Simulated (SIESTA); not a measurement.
HgS:

```xyz
2
Lattice="0.0000 2.9259 2.9259 2.9259 0.0000 2.9259 2.9259 2.9259 0.0000" Properties=species:S:1:pos:R:3 pbc="T T T"
Hg    0.0000    0.0000    0.0000
S     4.3888    4.3888    4.3888
```

Measurements of this composition are mostly on another form, of space group No. 152.

Base run:

```yaml
Program: SIESTA 5.4.2
Functional: PBEsol
Potentials_or_basis: PseudoDojo 0.4 standard (PBEsol files)
Basis: DZP (energy shift 0.003 Ry; two zetas on semicore shells)
Grid_cutoff: 800 Ry
Energy_shift: 0.003 Ry
k_mesh: 8 × 8 × 8
Occupations: fermi-dirac, width 0.05 eV
Spin: no spin polarisation
```

Its results: band gap on the k mesh none (metal or under the smearing width); pressure 1.4 GPa.

After a change of settings the same cell gave: band gap on the k mesh none (metal or under the smearing width); pressure -0.8 GPa. Which change was it?
A. functional from PBEsol to BLYP; potentials or basis from PseudoDojo 0.4 standard (PBEsol files) to PseudoDojo 0.4 standard (PBE files)
B. functional from PBEsol to AM05
C. functional from PBEsol to vdW-DF-cx; potentials or basis from PseudoDojo 0.4 standard (PBEsol files) to PseudoDojo 0.4 standard (PBE files)
D. functional from PBEsol to LDA; potentials or basis from PseudoDojo 0.4 standard (PBEsol files) to PseudoDojo 0.4 standard (LDA files)

D.

Caveats: short orbitals over semicore shells can move pressures by several GPa; the valence orbitals were made in a potential fitted to the semicore shell under them, which widens gaps by tenths of an eV or more; the basis of atomic orbitals isn't converged, which shifts pressures, moduli and gaps; spin-orbit coupling is left out, which moves the levels of the heavy elements (some runs).

Wall time of the runs with 2 atoms in the input: AM05 band structure, 16 s; BLYP band structure, 16 s; LDA band structure, 19 s; vdW-DF-cx band structure, 37 s; PBEsol single point, 49 s. They ran on one thread of various AMD EPYC, Arm Neoverse and Intel Xeon processors. Launch command of the longest: `siesta HgS.fdf > HgS.out 2>&1`. This isn't a like-for-like benchmark. The hosts were shared, so the times are rough.
